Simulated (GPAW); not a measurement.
# Sb in GPAW: further runs

One slab, Sb, is run at these levels: PBE; tasks: relaxation of the atoms.

All numbers are computed with GPAW 26.7.0; they aren't measurements. Logs are shortened: lines on timing, memory, paths and dates and some standing lists are left out, and cuts for length are marked. The log counts tension as positive stress, the text compression.

**1. The cell of the first run**

The cell holds a slab with vacuum, 4 atoms: a = 3.160 Å, b = 4.469 Å, c = 21.703 Å, α = 90.00°, β = 90.00°, γ = 90.00°.

The slab is cut from a database's or a generator's crystal, which needn't be the stable form of the element.

**2. Relaxation of the atoms, PBE (the (1 1 0) slab of Sb, cut from the database cell, not relaxed)**

Input file run.py:

```python
import numpy as np
from ase.io import read, write
from ase.optimize import BFGS
from gpaw import GPAW, PW

atoms = read('Sb.xyz')
atoms.pbc = (True, True, False)

calc = GPAW(mode=PW(450),
            xc='PBE',
            kpts={'size': (6, 4, 1), 'gamma': True},
            occupations={'name': 'fermi-dirac', 'width': 0.05},
            nbands=46,
            convergence={'density': 1e-05, 'energy': 1e-05},
            maxiter=150,
            poissonsolver={'dipolelayer': 'xy'},
            txt='gpaw.txt')
atoms.calc = calc
opt = BFGS(atoms, trajectory='relax.traj', logfile='-')
done = opt.run(fmax=0.02, steps=60)
calc.write('gs.gpw')
write('result.traj', atoms)
print('Converged:', done)
print('Cell:', atoms.cell.cellpar().round(4))
print('Volume:', round(atoms.get_volume(), 4))
print(atoms.get_scaled_positions().round(5))

v = calc.get_electrostatic_potential().mean(axis=(0, 1))
z = np.arange(len(v)) * atoms.cell[2, 2] / len(v)
ef = calc.get_fermi_level()
np.savetxt('planar.dat', np.c_[z, v], fmt='%.4f')
below, above = np.interp([1.5, atoms.cell[2, 2] - 1.5], z, v) - ef
print(f'Work functions: bottom {below:.4f} eV, top {above:.4f} eV')
print('Dipole moment:', *calc.get_dipole_moment().round(5), 'e A')
```

Input file Sb.xyz:

```xyz
4
Lattice="3.1600000000 0.0000000000 0.0000000000 0.0000000000 4.4689148571 0.0000000000 0.0000000000 0.0000000000 21.7033720000" Properties=species:S:1:pos:R:3 pbc="T T T"
Sb     0.0000000000      2.2344574285      7.4999999989
Sb     0.0000000000      0.0000000000      9.7344574285
Sb     0.0000000000      2.2344574285     11.9689148580
Sb     0.0000000000      0.0000000000     14.2033722854
```

Potentials or basis: GPAW PAW data sets (gpaw-data 1.2.1), pw.

Launch:

```
$ OMP_NUM_THREADS=1 python run.py
```

gpaw.txt:

```text
__  _  _
 | _ |_)|_||  |
 |__||  | ||/\| - 26.7.0

Input parameters:
  mode=PW(ecut=450.00000000000006),
  convergence={'density': 1e-05, 'energy': 1e-05},
  kpts=MonkhorstPack(size=(6, 4, 1), gamma=True),
  maxiter=150,
  nbands=46,
  occupations=Occupations(name='fermi-dirac', width=0.05),
  poissonsolver=PoissonSolver(dipolelayer='xy'),
  xc=XC(name='PBE')

Diagonalizing LCAO Hamiltonian
Converting LCAO to pw mode
    .-------.
   /|       |
  / |       |
 *  |       |
 |  |       |
 |  |       |
 |  |       |
 |  |       |
 |  |       |
 |  |       |
 |  |       |
 |  |       |
 Sb |       |
 |  |       |
 |Sb|       |
 |  |       |
 |  |       |
 |  |       |
 Sb |       |
 |Sb|       |
 |  |       |
 |  |       |
 |  |       |
 |  |       |
 |  |       |
 |  |       |
 |  |       |
 |  .-------.
 | /       /
 |/       /
 *-------*

Atoms  # Å, Bohr magnetons
|   | symbol |        x |        y |         z |    initial magnetic moments |
|---|--------|----------|----------|-----------|-----------------------------|
| 0 |     Sb | 0.000000 | 2.234457 |  7.500000 | ( 0.0000,  0.0000,  0.0000) |
| 1 |     Sb | 0.000000 | 0.000000 |  9.734457 | ( 0.0000,  0.0000,  0.0000) |
| 2 |     Sb | 0.000000 | 2.234457 | 11.968915 | ( 0.0000,  0.0000,  0.0000) |
| 3 |     Sb | 0.000000 | 0.000000 | 14.203372 | ( 0.0000,  0.0000,  0.0000) |

Unit cell  # Å
| periodic |        x |        y |         z |   lengths |    angles |
|----------|----------|----------|-----------|-----------|-----------|
|      yes | 3.160000 | 0.000000 |  0.000000 |  3.160000 | 90.000000 |
|      yes | 0.000000 | 4.468915 |  0.000000 |  4.468915 | 90.000000 |
|       no | 0.000000 | 0.000000 | 21.703372 | 21.703372 | 90.000000 |

Number of symmetries: 4
Symmetry operations  # r_c * U_cc + t_c -> r_c
|   | kind |            matrix            |
|---|------|------------------------------|
| 0 |  E   |  1, 0, 0,  0, 1, 0,  0, 0, 1 |
| 1 |  σ   |  1, 0, 0,  0,-1, 0,  0, 0, 1 |
| 2 |  σ   | -1, 0, 0,  0, 1, 0,  0, 0, 1 |
| 3 |  C2  | -1, 0, 0,  0,-1, 0,  0, 0, 1 |

BZ-sampling:
  Number of BZ points: 24
  Number of IBZ points: 12

  Monkhorst-Pack size: [6, 4, 1]
  Monkhorst-Pack shift: [0.08333333333333333, 0.125, 0.0]

K-points  # in reciprocal-cell coordinates
|     |                                coordinates |     weight |
|-----|--------------------------------------------|------------|
|   0 | (  0.00000000,   0.00000000,   0.00000000) | 0.04166667 |
|   1 | (  0.00000000,   0.25000000,   0.00000000) | 0.08333333 |
|   2 | (  0.00000000,   0.50000000,   0.00000000) | 0.04166667 |
|   3 | (  0.16666667,   0.00000000,   0.00000000) | 0.08333333 |
|   4 | (  0.16666667,   0.25000000,   0.00000000) | 0.16666667 |
|   5 | (  0.16666667,   0.50000000,   0.00000000) | 0.08333333 |
|   6 | (  0.33333333,   0.00000000,   0.00000000) | 0.08333333 |
|   7 | (  0.33333333,   0.25000000,   0.00000000) | 0.16666667 |
|   8 | (  0.33333333,   0.50000000,   0.00000000) | 0.08333333 |
|   9 | (  0.50000000,   0.00000000,   0.00000000) | 0.04166667 |
| ... |                                            |            |
|  11 | (  0.50000000,   0.50000000,   0.00000000) | 0.04166667 |

Plane wave coefficients: 6715
Cutoff: 450.00000000000006 eV

Spin-components: 1 (collinear spins)
Bands:           46
Projectors:      24
Spin-degeneracy: 2
Datatype:        complex128

Parallelization:
  kpt:    1
  domain: 1
  band:   1

Density:
  Valence electrons: 60.0
  Components: 1
  Grid points: [ 16  24 108]
  Charge: 0.0  # |e|

Potential:
  Grid points: [ 16  24 108]

species:
  Sb:
    name:    Antimony
    Z:       51.0
    valence: 15
    core:    36
    charge:  0.0  # [|e|]
    compensation charges:
      type: gauss
      rc: 0.36  # [Å]
      lmax: 2
    cutoffs:
      filter: 2.23  # [Å]
      core: 2.23  # [Å]
    projectors
    | kind |    occ | energy [eV] | rcut [Å] |
    |------|--------|-------------|----------|
    |   5s |  2.000 |     -12.815 |    1.154 |
    |   5p |  3.000 |      -4.830 |    1.233 |
    |   4d | 10.000 |     -33.514 |    1.196 |
    |    s |        |      14.396 |    1.154 |
    |    p |        |      22.381 |    1.233 |
    |    d |        |      -6.303 |    1.196 |

    Using partial waves for Sb as LCAO basis

Reference energy: -705126.232992  # eV

eigensolver:
  PPCG
  Converge bands: occupied
  niter=2

density mixing:
  MSR1-Mixer
  Pratt-step length: 0.05
  Maximum mixing coefficient: 0.75
  Old densities: 10
  SVD Regularization: 0.005
  Good broyden scale: 1.0
  Trust region scale: 1.0
  Backstep threshold: 4.0
  History deletion threshold: 6.0
  Fourier metric: weight=20.0, sigma=0.015

occupation numbers:
  Fermi-Dirac:
    width: 0.0500  # eV

<gpaw.new.pw.poisson.DipoleLayerPWPoissonSolver object>
xc functional:
  name: PBE with 2 nearest neighbor stencil

convergence criteria:
- Maximum integral of absolute [dens]ity change: 1e-05 electrons / valence electron
- Maximum [total energy] change in last 3 cyles: 1e-05 eV / valence electron
- Maximum integral of absolute [eigenst]ate change: 4e-08 eV^2 / valence electron
maximum number of iterations: 150

SCF iterations
|iter     | |      energy | eigst |  dens |
|---------|-|-------------|-------|-------|
|iter:   1| |  -16.353629 | +0.44 |       |
|iter:   2| |  -16.456959 | -1.22 | -1.69 |
|iter:   3| |  -16.726204 | -1.74 | -1.71 |
|iter:   4| |  -16.495346 | -1.83 | -1.65 |
|iter:   5| |  -17.843497 | -1.78 | -2.03 |
|iter:   6| |  -16.470654 | -1.97 | -1.35 |
|iter:   7| |  -16.459637 | -3.29 | -2.30 |
|iter:   8| |  -16.459146 | -4.23 | -2.85 |
|iter:   9| |  -16.459146c| -4.87 | -3.29 |
|iter:  10| |  -16.459129c| -5.24 | -3.50 |
|iter:  11| |  -16.459127c| -6.29 | -4.00 |
|iter:  12| |  -16.459125c| -7.22 | -4.45 |
|iter:  13| |  -16.459126c| -7.72c| -5.05c|

Converged in 13 steps
Energy contributions relative to reference atoms: (reference = -705126.232992)

Energy contributions:
  Kinetic:         -11.538219
  Coulomb:           5.675526
  Zero:              0.811920
  External:          0.000000
  Xc:              -11.394785
  Entropy:          -0.027138
  Spinorbit:         0.000000
  ----------------------------
  Free energy:     -16.472695
  Extrapolated:    -16.459126

dipole moment: (-45.685101, -32.304234, -0.000005)  # |e|*Ang

Fermi level: -0.000
Eigenvalues  # (at kpt = [0.000, 0.000, 0.000])
| band index |      eig [eV] | occ [0-2] |
|------------|---------------|-----------|
|          0 |       -29.227 |     2.000 |
|        ... |               |           |
|         21 |       -10.647 |     2.000 |
|         22 |        -9.298 |     2.000 |
|         23 |        -8.004 |     2.000 |
|         24 |        -2.916 |     2.000 |
|         25 |        -2.828 |     2.000 |
|         26 |        -1.798 |     2.000 |
[... 8 lines left out ...]
|         35 |         4.307 |     0.000 |
|         36 |         4.367 |     0.000 |
|        ... |               |           |
|         45 |         7.660 |     0.000 |

No gap
No difference between direct/indirect transitions
vacuum-level: 4.304  # V
Workfunctions: 4.304, 4.304 eV (top, bottom)

Forces  # eV/Ang
|       x |       y |        z |
|---------|---------|----------|
| 0.00000 | 0.00000 |  1.00495 |  # Sb   0
| 0.00000 | 0.00000 | -1.36937 |  # Sb   1
| 0.00000 | 0.00000 |  1.36932 |  # Sb   2
| 0.00000 | 0.00000 | -1.00490 |  # Sb   3

    .-------.
   /|       |
  / |       |
 *  |       |
 |  |       |
 |  |       |
 |  |       |
 |  |       |
 |  |       |
 |  |       |
 |  |       |
 |  |       |
 Sb |       |
 |  |       |
 |Sb|       |
 |  |       |
 |  |       |
 |  |       |
 Sb |       |
 |Sb|       |
 |  |       |
 |  |       |
 |  |       |
 |  |       |
 |  |       |
 |  |       |
 |  |       |
 |  .-------.
 | /       /
 |/       /
 *-------*
[... 990 lines left out ...]
convergence criteria:
- Maximum integral of absolute [dens]ity change: 1e-05 electrons / valence electron
- Maximum [total energy] change in last 3 cyles: 1e-05 eV / valence electron
- Maximum integral of absolute [eigenst]ate change: 4e-08 eV^2 / valence electron
maximum number of iterations: 150

SCF iterations
|iter     | |      energy | eigst |  dens |
|---------|-|-------------|-------|-------|
|iter:   1| |  -16.992190c| -2.97 |       |
|iter:   2| |  -16.992180c| -4.81 | -3.47 |
|iter:   3| |  -16.992099c| -5.20 | -3.56 |
|iter:   4| |  -16.992087c| -5.70 | -3.90 |
|iter:   5| |  -16.992142c| -5.93 | -4.15 |
|iter:   6| |  -16.992082c| -6.07 | -3.65 |
|iter:   7| |  -16.992083c| -7.70c| -4.65 |
|iter:   8| |  -16.992082c| -8.17c| -5.02c|

Converged in 8 steps
Energy contributions relative to reference atoms: (reference = -705126.232992)

Energy contributions:
  Kinetic:          -3.032977
  Coulomb:          -1.481431
  Zero:              0.810255
  External:          0.000000
  Xc:              -13.286803
  Entropy:          -0.002251
  Spinorbit:         0.000000
  ----------------------------
  Free energy:     -16.993208
  Extrapolated:    -16.992082

dipole moment: (-45.695994, -32.311945, 0.000031)  # |e|*Ang

Fermi level: -0.031
Eigenvalues  # (at kpt = [0.000, 0.000, 0.000])
| band index |      eig [eV] | occ [0-2] |
|------------|---------------|-----------|
|          0 |       -29.177 |     2.000 |
|        ... |               |           |
|         21 |       -11.375 |     2.000 |
|         22 |        -8.778 |     2.000 |
|         23 |        -7.816 |     2.000 |
|         24 |        -3.150 |     2.000 |
|         25 |        -2.651 |     2.000 |
|         26 |        -2.582 |     2.000 |
[... 8 lines left out ...]
|         35 |         3.793 |     0.000 |
|         36 |         4.824 |     0.000 |
|        ... |               |           |
|         45 |         7.886 |     0.000 |

No gap
No difference between direct/indirect transitions
vacuum-level: 4.333  # V
Workfunctions: 4.364, 4.364 eV (top, bottom)

Forces  # eV/Ang
|       x |       y |        z |
|---------|---------|----------|
| 0.00000 | 0.00000 | -0.01473 |  # Sb   0
| 0.00000 | 0.00000 |  0.01590 |  # Sb   1
| 0.00000 | 0.00000 | -0.01575 |  # Sb   2
| 0.00000 | 0.00000 |  0.01505 |  # Sb   3

# Writing to gs.gpw (mode='')
```

Wall time 2.9 min (1 thread of AMD EPYC 9R45 (Zen 5), shared host); peak memory 0.27 GiB.

Results:

```
Free energy                     : -16.9932 eV
Energy gained by relaxing       : 133.2 meV/atom
Ionic steps                     : 10
Largest force after relaxing    : 0.016 eV/Å
Band gap on the k mesh          : none (metal or under the smearing width)
Dipole across the slab          : 0.00 e·Å
Work function of the upper face : 4.36 eV
Work function of the lower face : 4.36 eV
```

Forces in eV/Å, atoms in the order of the input:
```
Sb   0.000  0.000 -0.015
Sb   0.000  0.000  0.016
Sb   0.000  0.000 -0.016
Sb   0.000  0.000  0.015
```

Step by step:
| step | energy change (eV) | largest force (eV/Å) |
| --- | --- | --- |
| 1 | 0.0000 | 1.3694 |
| 2 | -0.0842 | 1.3292 |
| 3 | -0.5159 | 0.3208 |
| 4 | -0.5290 | 0.1643 |
| 5 | -0.5323 | 0.0238 |
| 6 | -0.5323 | 0.0229 |
| 7 | -0.5324 | 0.0298 |
| 8 | -0.5326 | 0.0372 |
| 9 | -0.5328 | 0.0334 |
| 10 | -0.5330 | 0.0159 |

Final structure:
```cif
data_structure
_symmetry_space_group_name_H-M 'P 1'
_symmetry_Int_Tables_number 1
_cell_length_a 3.1600
_cell_length_b 4.4689
_cell_length_c 21.7034
_cell_angle_alpha 90.000
_cell_angle_beta 90.000
_cell_angle_gamma 90.000
_cell_volume 306.49
loop_
_atom_site_label
_atom_site_type_symbol
_atom_site_fract_x
_atom_site_fract_y
_atom_site_fract_z
_atom_site_occupancy
Sb1 Sb 0.00000 0.50000 0.35134 1
Sb2 Sb 0.00000 0.00000 0.43890 1
Sb3 Sb 0.00000 0.50000 0.56110 1
Sb4 Sb 0.00000 0.00000 0.64866 1
```

Caveat: the cutoff is short for stress and forces, so pressures can be off by a GPa or more; the real-space grid changes only in steps as the cell moves.

**3. Relaxation of the atoms, PBE (the (1 1 0) slab of Sb, cut from the database cell, not relaxed)**

run.py, as its differences from that of step 2:

```diff
@@ -12,3 +12,3 @@
             occupations={'name': 'fermi-dirac', 'width': 0.05},
-            nbands=46,
+            nbands=56,
             convergence={'density': 1e-05, 'energy': 1e-05},
```

Input file Sb.xyz:

```xyz
5
Lattice="3.1600000000 0.0000000000 0.0000000000 0.0000000000 4.4689148571 0.0000000000 0.0000000000 0.0000000000 23.9378300000" Properties=species:S:1:pos:R:3 pbc="T T T"
Sb     0.0000000000      2.2344574285      7.4999999998
Sb     0.0000000000      0.0000000000      9.7344574281
Sb     0.0000000000      2.2344574285     11.9689148564
Sb     0.0000000000      0.0000000000     14.2033722847
Sb     0.0000000000      2.2344574285     16.4378297154
```

Potentials or basis: GPAW PAW data sets (gpaw-data 1.2.1), pw.

Launch:

```
$ OMP_NUM_THREADS=1 python run.py
```

It took 3.7 min on 1 thread of AMD EPYC 9R45 (Zen 5), shared host; peak memory 0.31 GiB.

It converged, with:

- Free energy: -21.0844 eV
- Energy gained by relaxing: 27.6 meV/atom
- Ionic steps: 10
- Largest force after relaxing: 0.007 eV/Å
- Band gap on the k mesh: none (metal or under the smearing width)
- Dipole across the slab: 0.00 e·Å
- Work function of the upper face: 4.36 eV
- Work function of the lower face: 4.36 eV

Forces in eV/Å, atoms in the order of the input:
```
Sb   0.000  0.000 -0.007
Sb   0.000  0.000  0.004
Sb   0.000  0.000  0.000
Sb   0.000  0.000 -0.004
Sb   0.000  0.000  0.007
```

Step by step:
```
step  energy change (eV)  largest force (eV/Å)
   1              0.0000                0.6800
   2             -0.0242                0.6179
   3             -0.1332                0.1326
   4             -0.1355                0.0369
   5             -0.1356                0.0314
   6             -0.1359                0.0430
   7             -0.1365                0.0554
   8             -0.1371                0.0508
   9             -0.1377                0.0234
  10             -0.1378                0.0074
```

Final structure:
```yaml
crystal:
  lattice:
    - [3.16000, 0.00000, 0.00000]
    - [0.00000, 4.46891, 0.00000]
    - [0.00000, 0.00000, 23.93783]
  atoms:
    - { symbol: Sb, position: [0.00000, 0.50000, 0.31917] }
    - { symbol: Sb, position: [0.00000, 0.00000, 0.40397] }
    - { symbol: Sb, position: [0.00000, 0.50000, 0.50000] }
    - { symbol: Sb, position: [0.00000, 0.00000, 0.59603] }
    - { symbol: Sb, position: [0.00000, 0.50000, 0.68083] }
```

Levels at points of the mesh, in eV from the Fermi level:
| k point | band 34 | band 35 | band 36 | band 37 | band 38 | band 39 | band 40 | band 41 |
| --- | --- | --- | --- | --- | --- | --- | --- | --- |
| (0.00, 0.00, 0.00) | -2.08 | -1.26 | -1.10 | 0.00 | 0.92 | 1.73 | 2.37 | 3.01 |
| (0.00, 0.50, 0.00) | -3.22 | -1.24 | -1.13 | 1.06 | 1.64 | 3.12 | 3.61 | 4.51 |
| (0.50, 0.00, 0.00) | -2.46 | -1.84 | -1.49 | -1.09 | -0.94 | -0.01 | 0.74 | 0.96 |
| (0.50, 0.50, 0.00) | -3.37 | -3.25 | -3.01 | -2.65 | -1.69 | -1.21 | 0.77 | 0.99 |

Caveat: the cutoff is short for stress and forces, so pressures can be off by a GPa or more; the real-space grid changes only in steps as the cell moves. The run has no spin-orbit coupling, so splittings on Sb are missing.
